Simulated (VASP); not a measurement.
# HgTe, relaxation of the atoms: which settings are enough?

HgTe, P1 (no. 1), 8 atoms in the cell. PBE, relaxation of the atoms; PAW potentials Hg, Te (PBE set). VASP 6.6.1.

Wanted: energy within 1 meV/atom; two shortest distances of each atom within 0.01 Å.

Energy: the end points lie up to 34 meV/atom apart, so some runs ended in another structure or stopped before they left it.

POSCAR:
```
HgTe
1.0
    0.0000000000      6.0912060000      3.1188200000
    6.0912060000      0.0000000000      3.1188200000
    6.0912060000      6.0912060000      0.0000000000
Hg Te
4 4
Direct
    0.6246870000      0.1272990000      0.8800380000
    0.1358270000      0.6187340000      0.3698500000
    0.8787170000      0.3740270000      0.1232720000
    0.3728710000      0.8839200000      0.6228320000
   -0.0087840000     -0.0072810000      0.0023100000
    0.4868810000      0.5012680000      0.5089500000
    0.2463840000      0.2484420000      0.2460700000
    0.7634180000      0.7535910000      0.7466800000
```

The series start from Force threshold EDIFFG (eV/Å): -0.02; Electronic threshold EDIFF (eV): 1e-6; Relaxation method: conjugate gradient, POTIM 0.5; Mixing and least electronic steps: default. Each series keeps the choices made before it, and each single choice may use up half of a tolerance.

## Force threshold EDIFFG (eV/Å)

| Force threshold EDIFFG (eV/Å) | Energy less reference (meV/atom) | Two shortest distances of each atom, largest deviation (Å) |
|---|---|---|
| -0.1 | 34.1 | 0.210 |
| -0.05 | 19.7 | 0.081 |
| -0.03 | 18.9 | 0.107 |
| -0.02 | 18.9 | 0.107 |
| -0.01 | 0.0 | 0.001 |
| -0.005 | 0.0 | 0.001 |
| -0.002 (reference) | 0.0 | 0.000 |

Chosen: -0.01, the loosest value from which every tighter one stays within half of the tolerance.

## Electronic threshold EDIFF (eV)

| Electronic threshold EDIFF (eV) | Energy less reference (meV/atom) | Two shortest distances of each atom, largest deviation (Å) | Time (s) |
|---|---|---|---|
| 0.001 | 0.0 | 0.003 | 425 |
| 0.0001 | 0.0 | 0.003 | 372 |
| 1e-5 | 0.0 | 0.002 | 462 |
| 1e-6 | 0.0 | 0.003 | 541 |
| 1e-7 (reference) | 0.0 | 0.000 | 510 |

Chosen: 0.001.

## Relaxation method

| Relaxation method | Energy less reference (meV/atom) | Two shortest distances of each atom, largest deviation (Å) | Time (s) |
|---|---|---|---|
| conjugate gradient, POTIM 0.5 | 0.0 | 0.000 | 425 |
| conjugate gradient, POTIM 0.2 | 0.0 | 0.003 | 326 |
| conjugate gradient, POTIM 1.0 | 0.0 | 0.002 | 380 |
| quasi-Newton, POTIM 0.5 | no result | no result | 385 |
| quasi-Newton, POTIM 0.3, 10 steps kept | no result | no result | 439 |
| quasi-Newton, POTIM 0.5, at least 5 electronic steps | 33.9 | 0.234 | 183 |
| damped dynamics, POTIM 0.2, SMASS 0.4 | 18.8 | 0.107 | 232 |
| damped dynamics, POTIM 0.4, SMASS 0.8 | 18.8 | 0.100 | 273 |
| velocity quench, POTIM 0.1 | 18.9 | 0.114 | 165 |

Chosen: conjugate gradient, POTIM 0.5; no other choice that stays within half of the tolerance saves 30 % of the time.

## Mixing and least electronic steps

| Mixing and least electronic steps | Energy less reference (meV/atom) | Two shortest distances of each atom, largest deviation (Å) | Time (s) |
|---|---|---|---|
| default | 0.0 | 0.000 | 425 |
| MAXMIX 40 | 0.0 | 0.003 | 430 |
| NELMIN 4 | 0.0 | 0.002 | 353 |
| NELMIN 4, MAXMIX 40 | 0.0 | 0.002 | 355 |
| ALGO Fast | 18.9 | 0.092 | 242 |

Chosen: default.

## All choices together

| Input | Energy less reference (meV/atom) | Two shortest distances of each atom, largest deviation (Å) | Time (s) |
|---|---|---|---|
| program defaults (naive) | 19.1 | 0.091 | 146 |
| chosen settings | 0.0 | 0.004 | 425 |
| reference settings throughout | 0.0 | 0.000 | 478 |

The tolerance is met.

## The input

INCAR:
```
SYSTEM = HgTe
ALGO = Normal
EDIFF = 0.001
EDIFFG = -0.01
ENCUT = 300
IBRION = 2
ISIF = 2
ISMEAR = 0
KPAR = 8
LASPH = .True.
LCHARG = .False.
LREAL = .False.
LWAVE = .False.
NELM = 100
NSW = 150
POTIM = 0.5
PREC = Normal
SIGMA = 0.05
```

KPOINTS:
```
k-points
0
Gamma
  3 3 3
```

Commands:
```
cat potpaw_PBE.64/Hg/POTCAR potpaw_PBE.64/Te/POTCAR > POTCAR
mpirun -np 8 vasp_std > vasp.out
```

Limits: this is another structure than the stable one of the compound; the start was distorted on purpose (atoms moved at random), so the space group given is the start's and not the crystal's.

The chosen input took VASP 6.6.1 425 s on 8 cores (Intel Xeon Platinum 8488C (Sapphire Rapids)), a shared host.

## An input that fails: ionic step far too long

VASP's message: internal error in: us.F  at line: 1398 internal ERROR SETYLM_AUG: -54 -58 9 9 -55 1 -59 If you are not a developer, you should not encounter this problem. Please submit a bug report.

Changes against the starting input:
```
- NELM = 100
- IBRION = 2
- NSW = 150
- POTIM = 0.5
+ NELM = 60
+ IBRION = 3
+ NSW = 30
+ POTIM = 5.0
+ SMASS = 0.4
```
